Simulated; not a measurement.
A run of the program is set up as follows.

File input.yaml:

```yaml
crystal:
  lattice:
    - [2.98806613, 0.0, 0.0]
    - [0.0, 2.98806613, 0.0]
    - [0.0, 0.0, 2.98806613]
  atoms:
    - { symbol: Ni, position: [0.0, 0.0, 0.0], spin: 1.0 }
    - { symbol: Ti, position: [0.5, 0.5, 0.5], spin: 1.0 }
hamiltonian:
  xc:
    exchange: hjs_pbesol
    correlation: pbesol
    exx: { coeff: 0.25, omega: 0.207 }
  pseudopotentials: { kind: paw }
magnetization:
  spin_polarized: true
kpoints:
  mp_grid: { grid: [5, 5, 5] }
scf:
  occupations: { method: fermi_dirac, width: 0.05 }
output:
  forces: true
  stress: true
  write_density: true
  write_potential: true
  elf: true
  volumetric_format: npy
relax:
  f_tol: 0.01
  max_steps: 40
  cell: { stress_tol: 0.05 }
```

Potentials or basis: built-in PAW.

Run with:

```console
$ dft run input.yaml --threads 2 --pin off --max-ram 5632MiB --backend cpu --events-out ev --progress --plain --runs-dir out
```

What does it give for the relaxed cell?

a = 2.960 Å, b = 2.960 Å, c = 2.960 Å, α = 90.00°, β = 90.00°, γ = 90.00°.

Predict the absolute moment.

0.00 μB per cell.

Step by step:
| step | energy change (eV) | largest force (eV/Å) | volume (Å³) |
| --- | --- | --- | --- |
| 1 | 0.0000 | 0.0000 | 26.68 |
| 2 | -0.0131 | 0.0000 | 25.89 |
| 3 | -0.0130 | 0.0000 | 25.93 |
| 4 | -0.0122 | 0.0000 | 25.93 |

Caveat: the k mesh is coarse (spacing up to 0.42 Å⁻¹), so the values aren't converged, least of all with exact exchange; the magnetic or orbital state may not be the lowest; the plane-wave basis is chosen anew once the cell has moved, so the energies of steps on either side of that aren't comparable; the PAW data sets come from PBE, with cores solved anew for the run's functional, which leaves a small shift of forces and pressure; the starting moments weren't kept.

The HSEsol cell relaxation behind this (2 atoms in its input) took 87 s on 2 threads of Intel Xeon Platinum 8375C (Ice Lake), with a peak memory of 0.89 GiB. The host was shared with other jobs. The program was a development build.
